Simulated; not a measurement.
From barrier to diffusion: Si in ZrSi

The calculation used an electronic-structure code, DFT PBE, scalar-relativistic, plane waves, PAW. (420 eV cutoff, 3×3×3 k-mesh, Gaussian smearing of 0.10 eV, no spin polarisation)

Host crystal, relaxed:

```yaml
crystal:
  lattice:
    - [1.88577, -4.98073, 0.00000]
    - [1.88577, 4.98073, 0.00000]
    - [0.00000, 0.00000, 3.77009]
  atoms:
    - { symbol: Zr, position: [0.35487, 0.64513, 0.75000] }
    - { symbol: Zr, position: [0.64513, 0.35487, 0.25000] }
    - { symbol: Si, position: [0.07859, 0.92141, 0.75000] }
    - { symbol: Si, position: [0.92141, 0.07859, 0.25000] }
```

In a supercell of 24 host sites, interstitial Si hops to an equivalent place, moving 2.71 Å. Climbing-image nudged elastic band at fixed cell; the order of the saddle wasn't checked, and the small cell leaves errors of about a tenth of an eV.

```
image path (Å) E − E(0) (eV)
    0      0.00          0.000
    1      0.58          0.681
    2      1.16          1.948
    3      1.74          2.455
    4      2.32          1.948
    5      2.90          0.681
    6      3.48          0.000
```

Task: What are the barriers forward and back, and what attempt frequency does the shape suggest?

Result: Forward 2.45 eV, back 2.45 eV, the ends being level. For a sinusoidal profile E_b sin²(πx/l), with the Si atom alone moving, ν = (1/l)√(E_b/2m) = 7.6×10¹² s⁻¹, within an order of magnitude of the customary 10¹³ s⁻¹; a true prefactor needs the vibrations at the minimum and at the saddle.

Task: With ν = 10¹³ s⁻¹, give the forward jump rate along this one path, the wait 1/k for that jump, the diffusivity D ≈ l²k and the distance √(Dt) covered in an hour at 300, 600 and 1000 K, taking the host as solid throughout.

Result: k = ν exp(−E_b/k_BT):
```csv
T (K),k (1/s),wait (s),D (cm²/s),√(Dt) in 1 h (nm)
300,5.8×10⁻²⁹,1.7×10²⁸,4.2×10⁻⁴⁴,1.2×10⁻¹³
600,2.4×10⁻⁸,4.2×10⁷,1.8×10⁻²³,2.5×10⁻³
1000,4.3,0.24,3.1×10⁻¹⁵,33
```

D = l²k holds for six equivalent jumps in three dimensions (z l²k/6) and is a scale otherwise. Long-range transport needs a connected net of such jumps, and traps slow it. D is that of an interstitial already there; self-diffusion in the crystal is slower by the defects' share of the sites. An error of 0.1 eV in the barrier changes k by a factor of 48 at 300 K and 3.2 at 1000 K.

Cost: 1 run of about 75 core-minutes, on Intel Xeon Processor @ 2.50GHz (Skylake/Cascade Lake) (shared hosts).